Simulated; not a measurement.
BW:

```
W B
1.0
     1.58091   -4.24112    0.00000
     1.58091    4.24112    0.00000
     0.00000    0.00000    3.09513
W B
2 2
Direct
  0.14461 0.85539 0.25000
  0.85539 0.14461 0.75000
  0.43898 0.56102 0.25000
  0.56102 0.43898 0.75000
```

The cell comes from a database or a generator and needn't be the stable form of this composition.

Base run:

```yaml
Program: an electronic-structure code
Functional: r2SCAN
Potentials_or_basis: built-in PAW
Cutoff: "500 eV (not typed: the program's choice for these potentials)"
k_mesh: 9 × 9 × 9
Occupations: fermi-dirac, width 0.05 eV
Spin: no spin polarisation
Hubbard_terms: W d U = 4 eV
```

Its results: band gap on the k mesh none (metal or under the smearing width); pressure 0.0 GPa; largest force 0.082 eV/Å.

Problem. After a change of settings the same cell gave: band gap on the k mesh none (metal or under the smearing width); pressure 1.6 GPa; largest force 0.158 eV/Å. Which change was it?
A. hubbard terms from W d U = 4 eV to W d U = 5 eV
B. hubbard terms from W d U = 4 eV to W d U = 6 eV
C. hubbard terms from W d U = 4 eV to none; hubbard projectors from ortho-atomic (the default) to none

Solution. B.

Caveats: U without spin polarisation on a metal has little footing; the PAW data sets come from PBE, with cores solved anew for the run's functional, which leaves a small shift of forces and pressure; the U is typed as a test and isn't derived for this compound; the density of states is complete only up to the lowest level of the last band computed.

Time and hardware: 8 timed runs behind this (inputs of 4 atoms) took 17 to 28 s of wall time each (median 25 s), on 2 threads of Intel Xeon Platinum 8375C (Ice Lake). Launch command: `dft run input.yaml --threads 2 --pin off --max-ram 5632MiB --backend cpu --events-out ev --progress --plain --runs-dir out`. The hosts were shared with other jobs. The program was a development build.
